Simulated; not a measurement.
# Sensitivity of the gradients in GeBr4 to the input

This input was run with an electronic-structure code:

```yaml
crystal:
  lattice:
    - [11.1723, 0.0, 0.0]
    - [0.0, 11.1723, 0.0]
    - [0.0, 0.0, 11.1723]
  atoms:
    - { symbol: Ge, position: [0.13098, 0.13098, 0.13098] }
    - { symbol: Ge, position: [0.36902, 0.86902, 0.63098] }
    - { symbol: Ge, position: [0.63098, 0.36902, 0.86902] }
    - { symbol: Ge, position: [0.86902, 0.63098, 0.36902] }
    - { symbol: Ge, position: [0.86902, 0.86902, 0.86902] }
    - { symbol: Ge, position: [0.63098, 0.13098, 0.36902] }
    - { symbol: Ge, position: [0.36902, 0.63098, 0.13098] }
    - { symbol: Ge, position: [0.13098, 0.36902, 0.63098] }
    - { symbol: Br, position: [0.24787, 0.24787, 0.24787] }
    - { symbol: Br, position: [0.25213, 0.75213, 0.74787] }
    - { symbol: Br, position: [0.74787, 0.25213, 0.75213] }
    - { symbol: Br, position: [0.75213, 0.74787, 0.25213] }
    - { symbol: Br, position: [0.75213, 0.75213, 0.75213] }
    - { symbol: Br, position: [0.74787, 0.24787, 0.25213] }
    - { symbol: Br, position: [0.25213, 0.74787, 0.24787] }
    - { symbol: Br, position: [0.24787, 0.25213, 0.74787] }
    - { symbol: Br, position: [0.02029, 0.00838, 0.24865] }
    - { symbol: Br, position: [0.47971, 0.99162, 0.74865] }
    - { symbol: Br, position: [0.52029, 0.49162, 0.75135] }
    - { symbol: Br, position: [0.97971, 0.50838, 0.25135] }
    - { symbol: Br, position: [0.24865, 0.02029, 0.00838] }
    - { symbol: Br, position: [0.74865, 0.47971, 0.99162] }
    - { symbol: Br, position: [0.75135, 0.52029, 0.49162] }
    - { symbol: Br, position: [0.25135, 0.97971, 0.50838] }
    - { symbol: Br, position: [0.00838, 0.24865, 0.02029] }
    - { symbol: Br, position: [0.99162, 0.74865, 0.47971] }
    - { symbol: Br, position: [0.49162, 0.75135, 0.52029] }
    - { symbol: Br, position: [0.50838, 0.25135, 0.97971] }
    - { symbol: Br, position: [0.97971, 0.99162, 0.75135] }
    - { symbol: Br, position: [0.52029, 0.00838, 0.25135] }
    - { symbol: Br, position: [0.47971, 0.50838, 0.24865] }
    - { symbol: Br, position: [0.02029, 0.49162, 0.74865] }
    - { symbol: Br, position: [0.75135, 0.97971, 0.99162] }
    - { symbol: Br, position: [0.25135, 0.52029, 0.00838] }
    - { symbol: Br, position: [0.24865, 0.47971, 0.50838] }
    - { symbol: Br, position: [0.74865, 0.02029, 0.49162] }
    - { symbol: Br, position: [0.99162, 0.75135, 0.97971] }
    - { symbol: Br, position: [0.00838, 0.25135, 0.52029] }
    - { symbol: Br, position: [0.50838, 0.24865, 0.47971] }
    - { symbol: Br, position: [0.49162, 0.74865, 0.02029] }
kpoints:
  mp_grid: { grid: [3, 3, 3] }
scf:
  occupations: { method: fermi_dirac, width: 0.02 }
hamiltonian:
  xc: pbe
  pseudopotentials: { kind: paw }
output:
  forces: true
  stress: true
  populations: true
  efg:
    quadrupole_moments_barn: { Ge: -0.196, Br: 0.2579 }
    contact_densities: true
  write_density: true
  write_potential: true
  elf: true
  volumetric_format: npy
basis:
  ecutrho_ratio: 4
magnetization:
  spin_polarized: true
```

It converged. Of its output the block on the nuclei alone is shown, without the SCF iterations, energies, forces and stress (one atom of each set):

```
--- PAW observables at the nuclei: V_zz in 10²¹ V/m², potentials from the cell's mean, atoms counted from 1 ---
  atom   1  Ge V_zz =    -0.188735   η = 0.0000   by run symmetry: allowed   C_q = +0.8945 MHz
            electrostatic potential = -4314.575845 V   contact ρ = 210238.089395 e/Å³   contact ρ_s (e/Å³): all electrons -0.000000, valence +0.000000
  atom   9  Br V_zz =   +58.192547   η = 0.0000   by run symmetry: allowed   C_q = +362.8884 MHz
            electrostatic potential = -4903.964499 V   contact ρ = 293247.981078 e/Å³   contact ρ_s (e/Å³): all electrons -0.000000, valence +0.000000
  atom  17  Br V_zz =   +57.720211   η = 0.0098   by run symmetry: allowed   C_q = +359.9429 MHz
            electrostatic potential = -4903.918909 V   contact ρ = 293247.744209 e/Å³   contact ρ_s (e/Å³): all electrons -0.000000, valence +0.000000
```

Question: Can these gradients be trusted, and how do they compare with a run on standard settings?

Answer: They agree with the standard run. Against the standard input the change is `basis.ecutrho_ratio`: not typed → 4; `magnetization`: not typed → {spin_polarized: true}. A site carries the number of its first atom; V_zz in 10²¹ V/m².

```json
{"site": "Ge", "atom": "1", "V_zz standard": "-0.19", "η standard": "0.00", "V_zz here": "-0.19", "η here": "0.00"}
{"site": "Br9", "atom": "9", "V_zz standard": "58.2", "η standard": "0.00", "V_zz here": "58.2", "η here": "0.00"}
{"site": "Br17", "atom": "17", "V_zz standard": "57.7", "η standard": "0.01", "V_zz here": "57.7", "η here": "0.01"}
```

All printed values agree. SCF iterations: 8 and 12. New warnings: no starting moments, slots ram shed.

On the reference run: The largest force is 0.6 eV/Å, so the atoms aren't at the calculated equilibrium and relaxing them would move these values.

Time and hardware: of two timed runs behind this (inputs of 40 atoms), the shorter took 2.4 min of wall time and the longer 4.3 min, on one thread of Arm Neoverse V1. Launch command: `dft run input.yaml --threads 1 --pin off --max-ram 3072MiB --backend cpu --events-out ev --progress --plain --runs-dir out`. The hosts were shared, so the times are rough. The program was a development build.
